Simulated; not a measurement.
EuMg2Sb2:

```
Eu Sb Mg
1.0
     4.69500    0.00000    0.00000
    -2.34750    4.06599    0.00000
     0.00000    0.00000    7.72400
Eu Sb Mg
1 2 2
Direct
  0.00000 0.00000 0.00000
  0.33333 0.66667 0.25290
  0.66667 0.33333 0.74710
  0.66667 0.33333 0.36920
  0.33333 0.66667 0.63080
```

Base run:

```yaml
Program: an electronic-structure code
Functional: PBEsol
Potentials_or_basis: built-in PAW
Cutoff: 420 eV
Density_cutoff: 1680 eV
k_mesh: 7 × 7 × 4
Occupations: fermi-dirac, width 0.05 eV
Spin: collinear spin, ferromagnetic start
Starting_moments: "[7.0, 0.0, 0.0, 0.0, 0.0] μB"
```

Its results: band gap on the k mesh none (metal or under the smearing width); pressure -1.3 GPa; net moment 7.00 μB per cell; site moments Eu +6.85; Sb -0.02; Mg -0.00 μB; largest force 0.191 eV/Å.

**Question.** The run is repeated on the same cell with these changes: functional from PBEsol to BLYP. What comes out?

**Answer.** Band gap on the k mesh none (metal or under the smearing width); pressure 2.2 GPa; net moment 7.00 μB per cell; site moments Eu +6.88; Sb -0.02; Mg -0.00 μB; largest force 0.017 eV/Å.

BLYP binds less tightly than PBEsol, so the same cell stands under more pressure.

Caveats: spin-orbit coupling is left out, which moves the levels of the heavy elements; a cell with one magnetic atom can't hold antiferromagnetic order, which such compounds often take; without U or exact exchange the f levels are misplaced, which can close gaps and shift moments and volumes; the PAW data sets come from PBE, with cores solved anew for the run's functional, which leaves a small shift of forces and pressure; the potentials were made for another functional, which shifts forces and pressure (some runs).

Not every run made on this cell is shown here.

Wall times with 5 atoms in the input: BLYP band structure, 16 s on 2 threads of AMD EPYC 9R45 (Zen 5); PBEsol single point, 25 s on one thread of Intel Xeon at 2.3 GHz. Launch command of the longer: `dft run input.yaml --threads 1 --pin off --max-ram 3584MiB --backend cpu --events-out ev --progress --plain --runs-dir out`. This isn't a like-for-like benchmark. The hosts were shared, so the times are rough. The program was a development build.
